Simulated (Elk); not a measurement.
# Bi (C2/m) in Elk: reference runs, part 2 of 2

Elk 11.2.3 (patched build). The steps go on from the part before.

## Step 3: Single point, PBE (atoms moved at random, drawn with an rms of 0.05 Å)

elk.in

```
tasks
  0

xctype
  20

rgkmax
  10.0

gmaxvr
  20.0

lmaxapw
  10

lmaxo
  10

nrmtscf
  1.5

nxlo
  2

lorbcnd
  .true.

nempty
  8

epspot
  1e-06

epsengy
  1e-05

maxscl
  120

stype
  3

swidth
  0.001837466

tforce
  .true.

sppath
  './'

avec
  6.59249477892 -5.91971448403 0.00000000000
  6.59249477892 5.91971448403 0.00000000000
  -2.38149900267 0.00000000000 5.88375677533

atoms
  1
  'Bi.in'
  2
  0.7502280000 0.7515860000 0.8490970000   0.000 0.000 0.000
  0.2471020000 0.2530770000 0.1447550000   0.000 0.000 0.000

ngridk
  6 6 9
```

Bi.in

```
 'Bi'                                       : spsymb
 'bismuth'                                  : spname
  -83.0000                                  : spzn
   380947.9285                              : spmass
  0.219529E-06    2.8000    49.7254    700    : rminsp, rmt, rmaxsp, nrmt
  24                                        : nstsp
   1   0   1   2.00000  T                   : nsp, lsp, ksp, occsp, spcore
   2   0   1   2.00000  T
   2   1   1   2.00000  T
   2   1   2   4.00000  T
   3   0   1   2.00000  T
   3   1   1   2.00000  T
   3   1   2   4.00000  T
   3   2   2   4.00000  T
   3   2   3   6.00000  T
   4   0   1   2.00000  T
   4   1   1   2.00000  T
   4   1   2   4.00000  T
   4   2   2   4.00000  T
   4   2   3   6.00000  T
   4   3   3   6.00000  T
   4   3   4   8.00000  T
   5   0   1   2.00000  T
   5   1   1   2.00000  T
   5   1   2   4.00000  T
   5   2   2   4.00000  F
   5   2   3   6.00000  F
   6   0   1   2.00000  F
   6   1   1   1.00000  F
   6   1   2   2.00000  F
   1                                        : apword
    0.1500   0  F                           : apwe0, apwdm, apwve
   0                                        : nlx
   5                                        : nlorb
   0   2                                    : lorbl, lorbord
    0.1500   0  F                           : lorbe0, lorbdm, lorbve
    0.1500   1  F
   1   2                                    : lorbl, lorbord
    0.1500   0  F                           : lorbe0, lorbdm, lorbve
    0.1500   1  F
   2   2                                    : lorbl, lorbord
    0.1500   0  F                           : lorbe0, lorbdm, lorbve
    0.1500   1  F
   2   2                                    : lorbl, lorbord
    0.1500   0  F                           : lorbe0, lorbdm, lorbve
   -0.9498   0  T
   0   2                                    : lorbl, lorbord
    0.1500   0  F                           : lorbe0, lorbdm, lorbve
   -0.5393   0  T
```

Potentials or basis: APW+lo converged.

Launch:

```console
OMP_NUM_THREADS=2 elk
```

INFO.OUT:

```text
┌─────────────────────────┐
│ Elk code version 11.2.3 │
└─────────────────────────┘

All units are atomic (Hartree, Bohr, etc.)

┌─────────────────────────────────────────────────┐
│ Ground-state run starting from atomic densities │
└─────────────────────────────────────────────────┘

Lattice vectors :
   6.592494779      -5.919714484       0.000000000
   6.592494779       5.919714484       0.000000000
  -2.381499003       0.000000000       5.883756775

Reciprocal lattice vectors :
  0.4765407875     -0.5307000299      0.1928838077
  0.4765407875      0.5307000299      0.1928838077
  -0.000000000       0.000000000       1.067886649

Unit cell volume      :    459.2352986
Brillouin zone volume :   0.5401375160

Muffin-tin inner radius fraction :   0.1000000000E-01

Nuclei treated as point charges

Species : 1 (Bi)
 parameters loaded from : Bi.in
 name : bismuth
 nuclear charge    :   -83.00000000
 electronic charge :    83.00000000
 atomic mass :    380947.9285
 muffin-tin radius :    2.800000000
 number of radial points in muffin-tin :   1049
 inner part over the whole radius :   0.9974849821E-02
 number on inner part of muffin-tin    :    761
 approximate nuclear radius :   0.1052171418E-03
 number of mesh points to nuclear radius :    412
 atomic positions (lattice), magnetic fields (Cartesian) :
  1 :   0.25156300  0.24925450  0.35217100    0.00000000  0.00000000  0.00000000
  2 :  -0.25156300 -0.24925450 -0.35217100    0.00000000  0.00000000  0.00000000

Total number of atoms per unit cell :    2
Total muffin-tin volume :    183.9046452
 ratio of muffin-tin to unit cell volume :   0.4004584267

Spin treatment :
 spin-unpolarised

Number of Bravais lattice symmetries :    4
Number of crystal symmetries         :    2
Crystal has inversion symmetry
Real symmetric eigensolver will be used

k-point grid :      6     6     9
k-point offset :    0.000000000       0.000000000       0.000000000
k-point set is reduced with full crystal symmetry group
Total number of k-points :      164

Muffin-tin radius times maximum |G+k| :    10.00000000
 using average radius
Maximum |G+k| for APW functions       :    3.571428571
Maximum (1/2)|G+k|²                   :    6.377551020
Maximum |G| for potential and density :    20.00000000
Constant for pseudocharge density :   14
 order of it for each species :   21
 order of it for pair densities of each species (exact exchange by exxq0 0: 25) :   19
Radial integration step length :    1

G-vector grid sizes :     60    60    42
Number of G-vectors :    61999

Maximum angular momentum used for
 APW functions            :   10
 outer part of muffin-tin :   10
 inner part of muffin-tin :    2

Total nuclear charge    :   -166.0000000
Total core charge       :    136.0000000
Total valence charge    :    30.00000000
Total excess charge     :    0.000000000
Total electronic charge :    166.0000000

Effective Wigner radius, rₛ :   0.8708556790

Number of empty states         :     16
Total number of valence states :     32
Total number of core states    :    136

Conduction state local-orbitals added automatically
Third-order local-orbitals added for an l without core states : F
Total number of local-orbitals :    304

Exchange-correlation functional :     20     0     0
 Perdew-Burke-Ernzerhof, Phys. Rev. Lett. 77, 3865 (1996)
 gradient requirement :    1
 generalised gradient approximation (GGA)

Smearing type :    3
[... 16 lines left out ...]

Energies :
 Fermi                       :     0.90094436582650E-01
 sum of occupied eigenvalues :     -26771.338364144
 electron kinetic            :      50492.097634195
 core electron kinetic       :      50197.696737533
 Coulomb                     :     -92858.549293362
 Coulomb potential           :     -76203.726723802
 nuclear-nuclear             :     -3215.0400307112
 electron-nuclear            :     -103131.94171550
 Madelung                    :     -54756.685931462
 xc potential                :     -1059.7092745375
 exchange                    :     -787.13177443261
 correlation                 :     -10.238930409509
 electron entropic           :    -0.30238955084577E-03
 total energy                :     -43163.822666399

Density of states at Fermi energy :    26.38087380
 (states/Hartree/unit cell)

Estimated indirect band gap :   0.1940420361E-02
 from k-point 6 to k-point 107
Estimated direct band gap   :   0.1019188078E-01
 at k-point 82

Charges :
 core                        :    136.0000000
 valence                     :    30.00000000
 interstitial                :    3.810922182
 muffin-tins (core leakage)
  species : 1 (Bi)
   atom 1                    :    81.09453891     (  0.6892242554E-03)
   atom 2                    :    81.09453891     (  0.6892242554E-03)
 total in muffin-tins        :    162.1890778
 total calculated charge     :    165.9986212
 total charge                :    166.0000000
 error                       :   0.1378793449E-02

┌─────────────────┐
│ Loop number : 2 │
└─────────────────┘

Energies :
 Fermi                       :     0.91241013591152E-01
 sum of occupied eigenvalues :     -26771.191094787
 electron kinetic            :      50488.636515741
 core electron kinetic       :      50194.747174286
 Coulomb                     :     -92858.567814663
 Coulomb potential           :     -76203.664265018
 nuclear-nuclear             :     -3215.0400307112
 electron-nuclear            :     -103132.02990571
 Madelung                    :     -54756.735682154
 xc potential                :     -1056.1633455096
 exchange                    :     -787.13333705344
 correlation                 :     -10.238941142433
 electron entropic           :    -0.30235446631892E-03
 total energy                :     -43167.303879473

Density of states at Fermi energy :    26.37668980
 (states/Hartree/unit cell)

Estimated indirect band gap :   0.1909514251E-02
 from k-point 6 to k-point 107
Estimated direct band gap   :   0.1021751229E-01
 at k-point 82

Charges :
 core                        :    136.0000000
 valence                     :    30.00000000
 interstitial                :    3.809825750
 muffin-tins (core leakage)
  species : 1 (Bi)
   atom 1                    :    81.09508713     (  0.6889099220E-03)
   atom 2                    :    81.09508713     (  0.6889099220E-03)
 total in muffin-tins        :    162.1901743
 total calculated charge     :    165.9986218
 total charge                :    166.0000000
 error                       :   0.1378166169E-02

RMS change in Kohn-Sham potential (target) :   0.1285976766     (  0.1000000000E-05)
Absolute change in total energy (target)   :    3.481213074     (  0.1000000000E-04)

[... 13 loops left out; their totals and residuals stand in TOTENERGY.OUT and RMSDVS.OUT ...]

┌──────────────────┐
│ Loop number : 16 │
└──────────────────┘

Energies :
 Fermi                       :     0.23146933159077
 sum of occupied eigenvalues :     -26749.761462819
 electron kinetic            :      50492.663930730
 core electron kinetic       :      50196.176027694
 Coulomb                     :     -92858.341337276
 Coulomb potential           :     -76198.649693099
 nuclear-nuclear             :     -3215.0400307112
 electron-nuclear            :     -103135.21894859
 Madelung                    :     -54759.016490727
 xc potential                :     -1043.7757004491
 exchange                    :     -787.20180125528
 correlation                 :     -10.239129725926
 electron entropic           :    -0.30215389419770E-03
 total energy                :     -43163.118639682

Density of states at Fermi energy :    26.26143710
 (states/Hartree/unit cell)

Estimated indirect band gap :   0.7909442248E-03
 from k-point 162 to k-point 107
Estimated direct band gap   :   0.1219244895E-01
 at k-point 82

Charges :
 core                        :    136.0000000
 valence                     :    30.00000000
 interstitial                :    3.720258390
 muffin-tins (core leakage)
  species : 1 (Bi)
   atom 1                    :    81.13987080     (  0.6691742286E-03)
   atom 2                    :    81.13987080     (  0.6691742286E-03)
 total in muffin-tins        :    162.2797416
 total calculated charge     :    165.9986611
 total charge                :    166.0000000
 error                       :   0.1338861247E-02

RMS change in Kohn-Sham potential (target) :   0.9458672748E-08 (  0.1000000000E-05)
Absolute change in total energy (target)   :   0.7744165487E-05 (  0.1000000000E-04)

Convergence targets achieved

┌──────────────────┐
│ Loop number : 17 │
└──────────────────┘

Energies :
 Fermi                       :     0.23146933064043
 sum of occupied eigenvalues :     -26749.761463037
 electron kinetic            :      50492.663930588
 core electron kinetic       :      50196.176027477
 Coulomb                     :     -92858.341337183
 Coulomb potential           :     -76198.649692984
 nuclear-nuclear             :     -3215.0400307112
 electron-nuclear            :     -103135.21894849
 Madelung                    :     -54759.016490691
 xc potential                :     -1043.7757006418
 exchange                    :     -787.20180125385
 correlation                 :     -10.239129726093
 electron entropic           :    -0.30215389428330E-03
 total energy                :     -43163.118639728

Density of states at Fermi energy :    26.26143709
 (states/Hartree/unit cell)

Estimated indirect band gap :   0.7909440077E-03
 from k-point 162 to k-point 107
Estimated direct band gap   :   0.1219244890E-01
 at k-point 82

Charges :
 core                        :    136.0000000
 valence                     :    30.00000000
 interstitial                :    3.720258389
 muffin-tins (core leakage)
  species : 1 (Bi)
   atom 1                    :    81.13987081     (  0.6691742243E-03)
   atom 2                    :    81.13987081     (  0.6691742243E-03)
 total in muffin-tins        :    162.2797416
 total calculated charge     :    165.9986611
 total charge                :    166.0000000
 error                       :   0.1338861238E-02

┌──────────────────────────────┐
│ Self-consistent loop stopped │
└──────────────────────────────┘

Warning : core states of species 1 leak from the muffin-tin :   0.6691742243E-03

Wrote STATE.OUT

Warning : forces can be off the total's slope at a low rgkmax or by a GGA

Forces :
 species :    1 (Bi)
  atom :    1
   Hellmann-Feynman          :     0.02639719    0.09219336   -0.03274846
   IBS                       :    -0.02487233   -0.09187443    0.03352879
   total force               :     0.00152486    0.00031893    0.00078032
   total magnitude           :     0.00174236
  atom :    2
   Hellmann-Feynman          :    -0.02639719   -0.09219336    0.03274846
   IBS                       :     0.02487233    0.09187443   -0.03352879
   total force               :    -0.00152486   -0.00031893   -0.00078032
   total magnitude           :     0.00174236
```

Wall time 4.3 min (2 threads of Arm Neoverse V2, shared host); peak memory 0.34 GiB.

Results:

- Free energy: -1174528.2929 eV
- Largest force: 0.090 eV/Å
- Band gap on the k mesh: none (metal or under the smearing width)
- Density of states at the Fermi level: 0.97 states/eV per cell

Forces in eV/Å, atoms in the order of the input:
```
Bi   0.078  0.016  0.040
Bi  -0.078 -0.016 -0.040
```

Caveat: spin-orbit coupling is left out, which moves the levels of the heavy elements; forces at this basis size can be off by some per cent; some core charge leaks from the spheres.
